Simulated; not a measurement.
The system is CsEuCl3.

```
Eu Cs Cl
1.0
     5.63314    0.00000    0.00000
     0.00000    5.63314    0.00000
     0.00000    0.00000    5.63314
Eu Cs Cl
1 1 3
Cartesian
  2.8166 2.8166 2.8166
  0.0000 0.0000 0.0000
  0.0000 2.8166 2.8166
  2.8166 0.0000 2.8166
  2.8166 2.8166 0.0000
```

Measurements of this composition are mostly on another form, of space group No. 127.

```yaml
Program: an electronic-structure code
Task: single point
Functional: PBE
Potentials_or_basis: built-in PAW
Cutoff: "420 eV (not typed: the program's choice for these potentials)"
k_mesh: 5 × 5 × 5
Occupations: fermi-dirac, width 0.05 eV
Spin: collinear spin, ferromagnetic start
Starting_moments: "[7.0, 0.0, 0.0, 0.0, 0.0] μB"
```

On this cell: pressure 0.5 GPa; largest force zero by symmetry; net moment 7.00 μB per cell; site moments Eu +6.81; Cs +0.00; Cl -0.01 μB; band gap on the k mesh 0.63 eV, direct.

The same run follows on a disturbed copy (atoms moved at random, drawn with an rms of 0.05 Å):

```xyz
5
Lattice="5.6331 0.0000 0.0000 0.0000 5.6331 0.0000 0.0000 0.0000 5.6331" Properties=species:S:1:pos:R:3 pbc="T T T"
Eu    2.7769    2.8100    2.7757
Cs    0.0251    0.0140    0.0117
Cl    0.0521    2.8694    2.8176
Cl    2.8057    0.0082    2.8113
Cl    2.8134    2.8117    0.0326
```

**Question.** What changes?

**Answer.** The energy moves by +6.6 meV/atom; pressure 0.6 GPa; largest force 0.520 eV/Å; net moment 7.00 μB per cell; site moments Eu +6.79; Cs +0.00; Cl -0.01 μB; band gap on the k mesh 0.62 eV, direct.

Forces on the atoms (eV/Å):
```
Eu   0.405  0.062  0.320
Cs  -0.007 -0.008 -0.008
Cl  -0.458 -0.009  0.020
Cl   0.030 -0.044  0.019
Cl   0.030 -0.002 -0.351
```

Stress tensor (GPa, compression positive):
```
 0.74 -0.01 -0.02
-0.01  0.54  0.00
-0.02  0.00  0.67
```

Caveats: odd divisions of the mesh miss points on the zone boundary, where band edges often lie, so the gap on the mesh can be too wide; spin-orbit coupling is left out, which moves the levels of the heavy elements; a cell with one magnetic atom can't hold antiferromagnetic order, which such compounds often take; without U or exact exchange the f levels are misplaced, which can shift volumes.

A k mesh can miss the band edges.

Of two timed runs behind this (PBE single point; inputs of 5 atoms), the shorter needed 5.8 s of wall time and the longer 68 s, on 2 threads of Arm Neoverse V2. Launch command: `dft run input.yaml --threads 2 --pin off --max-ram 5120MiB --backend cpu --events-out ev --progress --plain --runs-dir out`. The hosts were shared, so the times are rough. The program was a development build.
